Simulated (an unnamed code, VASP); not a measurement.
# Cross-check of PbF2 (Fluorocronite) between VASP and the unnamed code

Wanted: the spread between two codes on one cell, functional and k mesh. The cell is taken from a series of runs on this material, whose earlier steps may have relaxed, scaled, displaced or heated it; both programs get it as it stands.

Method: plane waves, with VASP 6.6.1 beside it; PBEsol, spin-orbit coupling, in the unnamed code.

## (1) Starting point

Symmetry: Fm-3m, No. 225, cubic system. Conventional cell: a = 5.940 Å, b = 5.940 Å, c = 5.940 Å, α = 90.00°, β = 90.00°, γ = 90.00°. Pb has 8 F at 2.57 Å nearest. Nearest to F lie 4 Pb at 2.57 Å. Farther neighbours and most contacts between anions are not listed.

## (2) VASP: relaxation of cell and atoms, PBEsol, spin-orbit coupling

The relaxed volume is the usual yardstick between codes: in a stiff, nearly cubic crystal its relative difference is about their pressure difference at one cell divided by the bulk modulus.

Lines of VASP's logs that name or quote its potential files are left out.

INCAR

```
  PREC = Accurate
  ENCUT = 600
  EDIFF = 1E-6
  ISMEAR = 0
  SIGMA = 0.02
  LREAL = F
  LASPH = T
  NELM = 150
  ALGO = Normal
  ISIF = 3
  LWAVE = F
  LCHARG = F
  MAGMOM = 0 0 0 0 0 0 0 0 0
  LORBIT = 11
  LSORBIT = T
  GGA_COMPAT = F
  LORBMOM = T
  GGA = PS
  IBRION = 2
  NSW = 80
  EDIFFG = -0.005
```

POSCAR

```
PbF2
1.0
    0.0000000000      2.9698500000      2.9698500000
    2.9698500000      0.0000000000      2.9698500000
    2.9698500000      2.9698500000      0.0000000000
Pb F
1 2
Direct
    0.0000000000      0.0000000000      0.0000000000
    0.2500000000      0.2500000000      0.2500000000
    0.7500000000      0.7500000000      0.7500000000
```

KPOINTS

```
Automatic mesh
0
Gamma
  6 6 6
```

PAW data sets: Pb_d and F (PBE family, release 64).

On the command line:

```console
mpirun -np 1 vasp_ncl > vasp.out
```

Numbers of over 12 decimals in the logs are rounded to 6 here.

The program printed:

```text
[banner, memory and clock lines left out]
POSCAR found type information on POSCAR PbF
 POSCAR found :  2 types and       3 ions
|                                                                             |
|                                                                             |
|     You enforced a specific xc type in the INCAR file but a different       |
|     [... a line on the potential file left out ...]
|     I HOPE YOU KNOW WHAT YOU ARE DOING!                                     |
|                                                                             |

 LDA part: xc-table for (Slater+PW92), standard interpolation
 POSCAR, INCAR and KPOINTS ok, starting setup
 FFT: planning ... GRIDC
 FFT: planning ... GRID_SOFT
 FFT: planning ... GRID
 WAVECAR not read
 entering main loop
N       E                     dE             d eps       ncg     rms          rms(c)
DAV:   1     0.401358564055E+03    0.40136E+03   -0.15158E+04  1152   0.198E+03
DAV:   2     0.462573145785E+02   -0.35510E+03   -0.33819E+03  1236   0.547E+02
DAV:   3    -0.137000673318E+02   -0.59957E+02   -0.58461E+02  1400   0.237E+02
DAV:   4    -0.167298467240E+02   -0.30298E+01   -0.30162E+01  1380   0.562E+01
DAV:   5    -0.168177127080E+02   -0.87866E-01   -0.87848E-01  1428   0.976E+00    0.709E+00
DAV:   6    -0.152344142096E+02    0.15833E+01   -0.56764E+00  1648   0.252E+01    0.266E+00
DAV:   7    -0.152211184382E+02    0.13296E-01   -0.44202E-01  1216   0.484E+00    0.149E+00
DAV:   8    -0.152135138103E+02    0.76046E-02   -0.98263E-02  1184   0.379E+00    0.474E-01
DAV:   9    -0.152112883547E+02    0.22255E-02   -0.15488E-02  1536   0.118E+00    0.102E-01
DAV:  10    -0.152124893779E+02   -0.12010E-02   -0.12282E-03  1272   0.435E-01    0.697E-02
DAV:  11    -0.152126559725E+02   -0.16659E-03   -0.15735E-04  1204   0.112E-01    0.184E-02
DAV:  12    -0.152126672218E+02   -0.11249E-04   -0.28686E-05  1404   0.821E-02    0.791E-03
DAV:  13    -0.152126754437E+02   -0.82219E-05   -0.16934E-05  1212   0.424E-02    0.651E-03
DAV:  14    -0.152126749362E+02    0.50755E-06   -0.39278E-06  1392   0.322E-02
   1 F= -.15212675E+02 E0= -.15212675E+02  d E =-.152127E+02  mag=     0.0000    -0.0000    -0.0000
       N       E                     dE             d eps       ncg     rms          rms(c)
DAV:   1    -0.154967285661E+02   -0.28405E+00   -0.68380E+00  1448   0.388E+01    0.378E+00
DAV:   2    -0.152439614336E+02    0.25277E+00   -0.89354E-01  1208   0.115E+01    0.814E-01
DAV:   3    -0.152229319586E+02    0.21029E-01   -0.62529E-02  1404   0.442E+00    0.335E-01
DAV:   4    -0.152201167975E+02    0.28152E-02   -0.20600E-02  1604   0.218E+00    0.128E-01
DAV:   5    -0.152201490784E+02   -0.32281E-04   -0.14321E-03  1524   0.535E-01    0.508E-02
DAV:   6    -0.152202048567E+02   -0.55778E-04   -0.21287E-04  1192   0.132E-01    0.406E-02
DAV:   7    -0.152201678398E+02    0.37017E-04   -0.10600E-04  1596   0.160E-01    0.737E-03
DAV:   8    -0.152201692976E+02   -0.14578E-05   -0.14195E-05  1208   0.331E-02    0.449E-03
DAV:   9    -0.152201691713E+02    0.12634E-06   -0.16734E-06  1056   0.148E-02
   2 F= -.15220169E+02 E0= -.15220169E+02  d E =-.749424E-02  mag=     0.0000     0.0000     0.0000
       N       E                     dE             d eps       ncg     rms          rms(c)
DAV:   1    -0.152240966252E+02   -0.39273E-02   -0.95749E-02  1444   0.472E+00    0.439E-01
DAV:   2    -0.152206557928E+02    0.34408E-02   -0.11988E-02  1212   0.134E+00    0.946E-02
DAV:   3    -0.152203672595E+02    0.28853E-03   -0.82638E-04  1388   0.509E-01    0.390E-02
DAV:   4    -0.152203253315E+02    0.41928E-04   -0.28287E-04  1584   0.255E-01    0.142E-02
DAV:   5    -0.152203246745E+02    0.65701E-06   -0.19936E-05  1496   0.634E-02    0.583E-03
DAV:   6    -0.152203240357E+02    0.63878E-06   -0.29477E-06  1184   0.155E-02
   3 F= -.15220324E+02 E0= -.15220324E+02  d E =-.764910E-02  mag=    -0.0000     0.0000     0.0000
[... lines that VASP prints between these steps are left out, but for these:]
 reached required accuracy - stopping structural energy minimisation
```

OUTCAR, selected parts (step 2):

```text
 ion  position               nearest neighbor table
   1  0.000  0.000  0.000-   3 2.57   3 2.57   3 2.57   2 2.57   2 2.57   2 2.57   3 2.57   2 2.57

   2  0.250  0.250  0.250-   1 2.57   1 2.57   1 2.57   1 2.57
   3  0.750  0.750  0.750-   1 2.57   1 2.57   1 2.57   1 2.57

The overall configuration has the point symmetry O_h .

----------------------------------------------------------------------------------------

  volume of cell :      52.3882

  direct lattice vectors                    reciprocal lattice vectors
     0.000000000  2.969850000  2.969850000    -0.168358671  0.168358671  0.168358671
     2.969850000  0.000000000  2.969850000     0.168358671 -0.168358671  0.168358671
     2.969850000  2.969850000  0.000000000     0.168358671  0.168358671 -0.168358671

 Following reciprocal coordinates:
            Coordinates               Weight
  0.000000  0.000000  0.000000      1.000000
  0.166667  0.000000  0.000000      8.000000
  0.333333  0.000000  0.000000      8.000000
  0.500000  0.000000  0.000000      4.000000
  0.166667  0.166667  0.000000      6.000000
  0.333333  0.166667  0.000000     24.000000
  0.500000  0.166667  0.000000     24.000000
 -0.333333  0.166667  0.000000     24.000000
 -0.166667  0.166667  0.000000     12.000000
  0.333333  0.333333  0.000000      6.000000
  0.500000  0.333333  0.000000     24.000000
 -0.333333  0.333333  0.000000     12.000000
  0.500000  0.500000  0.000000      3.000000
[...]
19      -0.9762      1.00000
     20      -0.9762      1.00000
     21      -0.8671      1.00000
     22      -0.8671      1.00000
     23       0.1395      1.00000
     24       0.1395      1.00000
     25       0.2137      1.00000
     26       0.2137      1.00000
     27       1.9325      1.00000
     28       1.9325      1.00000
     29       7.0291      0.00000
     30       7.0291      0.00000
     31       8.4323      0.00000
     32       8.4323      0.00000
     33       9.7937      0.00000
     34       9.7937      0.00000
     35      12.3434      0.00000
     36      12.3434      0.00000

 k-point    16 :      -0.3333    0.5000    0.1667
  band No.  band energies     occupation
      1     -18.8641      1.00000
      2     -18.8641      1.00000
      3     -18.8080      1.00000
      4     -18.8080      1.00000
      5     -13.8586      1.00000
      6     -13.8586      1.00000
      7     -13.8006      1.00000
      8     -13.8006      1.00000
      9     -11.3239      1.00000
     10     -11.3239      1.00000
     11     -11.2778      1.00000
     12     -11.2778      1.00000
     13     -11.2193      1.00000
     14     -11.2193      1.00000
     15      -4.6127      1.00000
     16      -4.6127      1.00000
     17      -1.9574      1.00000
     18      -1.9574      1.00000
     19      -1.3765      1.00000
     20      -1.3765      1.00000
     21      -0.3534      1.00000
     22      -0.3534      1.00000
     23       0.2271      1.00000
     24       0.2271      1.00000
     25       0.3462      1.00000
     26       0.3462      1.00000
     27       1.9211      1.00000
     28       1.9211      1.00000
     29       6.7179      0.00000
     30       6.7179      0.00000
     31       8.7652      0.00000
     32       8.7652      0.00000
     33       9.6870      0.00000
     34       9.6870      0.00000
     35      11.7217      0.00000
     36      11.7217      0.00000

------------------------ aborting loop because EDIFF is reached ----------------------------------------

  FORCE on cell =-STRESS in cart. coord.  units (eV):
  Direction    XX          YY          ZZ          XY          YZ          ZX
  --------------------------------------------------------------------------------------
  augment   157.13581   157.13581   157.13581    -0.00005    -0.00005    -0.00005
  -------------------------------------------------------------------------------------
  Total        0.0002402      0.0002402      0.0002402     -0.0000000     -0.0000000      0.0000000
  in kB        0.0075362      0.0075362      0.0075362     -0.0000000     -0.0000000      0.0000000
  external PRESSURE =       0.0075362 kB  Pullay stress =       0.0000000 kB

 VOLUME and BASIS-vectors are now :
 -----------------------------------------------------------------------------
  energy-cutoff  :      600.00
  volume of cell :       51.07
      direct lattice vectors                 reciprocal lattice vectors
     0.000000000  2.944774866  2.944774866    -0.169792267  0.169792267  0.169792267
     2.944774866  0.000000000  2.944774866     0.169792267 -0.169792267  0.169792267
     2.944774866  2.944774866  0.000000000     0.169792267  0.169792267 -0.169792267

 POSITION                                       TOTAL-FORCE (eV/Angst)
 -----------------------------------------------------------------------------------
      0.00000      0.00000      0.00000        -0.000000     -0.000000      0.000000
      1.47239      1.47239      1.47239         0.000000      0.000000      0.000000
      4.41716      4.41716      4.41716        -0.000000     -0.000000     -0.000000
 -----------------------------------------------------------------------------------
    total drift:                                0.000000      0.000000      0.000000

  FREE ENERGIE OF THE ION-ELECTRON SYSTEM (eV)
  ---------------------------------------------------
  free  energy   TOTEN  =       -15.2203240357 eV

  energy  without entropy=      -15.2203240357  energy(sigma->0) =      -15.22032404

 reached required accuracy - stopping structural energy minimisation

 orbital moment (x)

 # of ion     p       d       tot
 ----------------------------------------
  1         0.000   0.000   0.000
  2        -0.000   0.000  -0.000
  3        -0.000   0.000  -0.000
 ----------------------------------------
           -0.000   0.000  -0.000

 orbital moment (y)

 # of ion     p       d       tot
 ----------------------------------------
  1         0.000  -0.000  -0.000
  2         0.000   0.000   0.000
  3         0.000   0.000   0.000
 ----------------------------------------
            0.000  -0.000   0.000

 orbital moment (z)

 # of ion     p       d       tot
 ----------------------------------------
  1         0.000   0.000   0.000
  2         0.000   0.000   0.000
  3         0.000   0.000   0.000
 ----------------------------------------
            0.000   0.000   0.000

 Spin-Orbit-Coupling matrix elements

 Ion:    1  E_soc:     -0.5666041
 l=   1
     0.0000000    -0.0288850    -0.0288850
    -0.0288850     0.0000000    -0.0288850
    -0.0288850    -0.0288850     0.0000000
 l=   2
     0.0000000    -0.0129747     0.0000000    -0.0129747    -0.0525743
    -0.0129747     0.0000000    -0.0394307    -0.0129747    -0.0131436
     0.0000000    -0.0394307     0.0000000    -0.0394307     0.0000000
    -0.0129747    -0.0129747    -0.0394307     0.0000000    -0.0131436
    -0.0525743    -0.0131436     0.0000000    -0.0131436     0.0000000
 l=   3
     0.0000000     0.0000000     0.0000000     0.0000000     0.0000000     0.0000000     0.0000000
     0.0000000     0.0000000     0.0000000     0.0000000     0.0000000     0.0000000     0.0000000
     0.0000000     0.0000000     0.0000000     0.0000000     0.0000000     0.0000000     0.0000000
     0.0000000     0.0000000     0.0000000     0.0000000     0.0000000     0.0000000     0.0000000
     0.0000000     0.0000000     0.0000000     0.0000000     0.0000000     0.0000000     0.0000000
     0.0000000     0.0000000     0.0000000     0.0000000     0.0000000     0.0000000     0.0000000
     0.0000000     0.0000000     0.0000000     0.0000000     0.0000000     0.0000000     0.0000000

 Ion:    2  E_soc:     -0.0009587
 l=   1
     0.0000000    -0.0001598    -0.0001598
    -0.0001598     0.0000000    -0.0001598
    -0.0001598    -0.0001598     0.0000000
 l=   2
     0.0000000     0.0000000     0.0000000     0.0000000     0.0000000
     0.0000000     0.0000000     0.0000000     0.0000000     0.0000000
     0.0000000     0.0000000     0.0000000     0.0000000     0.0000000
     0.0000000     0.0000000     0.0000000     0.0000000     0.0000000
     0.0000000     0.0000000     0.0000000     0.0000000     0.0000000
 l=   3
     0.0000000     0.0000000     0.0000000     0.0000000     0.0000000     0.0000000     0.0000000
     0.0000000     0.0000000     0.0000000     0.0000000     0.0000000     0.0000000     0.0000000
     0.0000000     0.0000000     0.0000000     0.0000000     0.0000000     0.0000000     0.0000000
     0.0000000     0.0000000     0.0000000     0.0000000     0.0000000     0.0000000     0.0000000
     0.0000000     0.0000000     0.0000000     0.0000000     0.0000000     0.0000000     0.0000000
     0.0000000     0.0000000     0.0000000     0.0000000     0.0000000     0.0000000     0.0000000
     0.0000000     0.0000000     0.0000000     0.0000000     0.0000000     0.0000000     0.0000000

 Ion:    3  E_soc:     -0.0009587
 l=   1
     0.0000000    -0.0001598    -0.0001598
    -0.0001598     0.0000000    -0.0001598
    -0.0001598    -0.0001598     0.0000000
 l=   2
     0.0000000     0.0000000     0.0000000     0.0000000     0.0000000
     0.0000000     0.0000000     0.0000000     0.0000000     0.0000000
     0.0000000     0.0000000     0.0000000     0.0000000     0.0000000
     0.0000000     0.0000000     0.0000000     0.0000000     0.0000000
     0.0000000     0.0000000     0.0000000     0.0000000     0.0000000
 l=   3
     0.0000000     0.0000000     0.0000000     0.0000000     0.0000000     0.0000000     0.0000000
     0.0000000     0.0000000     0.0000000     0.0000000     0.0000000     0.0000000     0.0000000
     0.0000000     0.0000000     0.0000000     0.0000000     0.0000000     0.0000000     0.0000000
     0.0000000     0.0000000     0.0000000     0.0000000     0.0000000     0.0000000     0.0000000
     0.0000000     0.0000000     0.0000000     0.0000000     0.0000000     0.0000000     0.0000000
     0.0000000     0.0000000     0.0000000     0.0000000     0.0000000     0.0000000     0.0000000
     0.0000000     0.0000000     0.0000000     0.0000000     0.0000000     0.0000000     0.0000000

 total charge
# of ion       s       p       d       tot
------------------------------------------
    1        1.541   0.308   9.869  11.717
    2        1.736   4.311   0.000   6.046
    3        1.736   4.311   0.000   6.046
--------------------------------------------------
tot          5.012   8.929   9.869  23.810

 magnetization (x)
# of ion       s       p       d       tot
------------------------------------------
    1       -0.000  -0.000   0.000   0.000
    2       -0.000  -0.000   0.000  -0.000
    3       -0.000  -0.000   0.000  -0.000
--------------------------------------------------
tot         -0.000  -0.000   0.000  -0.000

 magnetization (y)
# of ion       s       p       d       tot
------------------------------------------
    1       -0.000   0.000   0.000   0.000
    2        0.000   0.000   0.000   0.000
    3        0.000   0.000   0.000   0.000
--------------------------------------------------
tot         -0.000   0.000   0.000   0.000

 magnetization (z)
# of ion       s       p       d       tot
------------------------------------------
    1        0.000  -0.000  -0.000  -0.000
    2        0.000   0.000   0.000   0.000
    3        0.000   0.000   0.000   0.000
--------------------------------------------------
tot          0.000   0.000  -0.000   0.000
```

CONTCAR:

```
PbF2
   1.00000000000000
     0.0000000000000000    2.9447748658386796    2.9447748658386796
     2.9447748658386796    0.0000000000000000    2.9447748658386796
     2.9447748658386796    2.9447748658386796    0.0000000000000000
  Pb              F
     1     2
Direct
     0.0000000000000000    0.0000000000000000    0.0000000000000000
     0.2500000000000000    0.2500000000000000    0.2500000000000000
     0.7500000000000000    0.7500000000000000    0.7500000000000000
```

VASP adds spin-orbit coupling inside the spheres on scalar-relativistic partial waves, which describe the 6p1/2 states imperfectly, so such gaps can be off by a tenth of an eV or more.

(Part 1 of 2 ends here.)

[Lines on the potential files, build, host, timing and source positions are cut from VASP's logs without a mark.]

[Logs are printed without paths, hosts, clocks, repeated set-up lines and the standing remarks that a program may print on its own settings, such as how far it seeks lower states.]

[Hosts, paths, dates, database ids (printed as entryN), source tags and the programs' standing remarks are cut or masked in the printed files.]

[VASP runs that did not converge can be left out without a line of their own.]
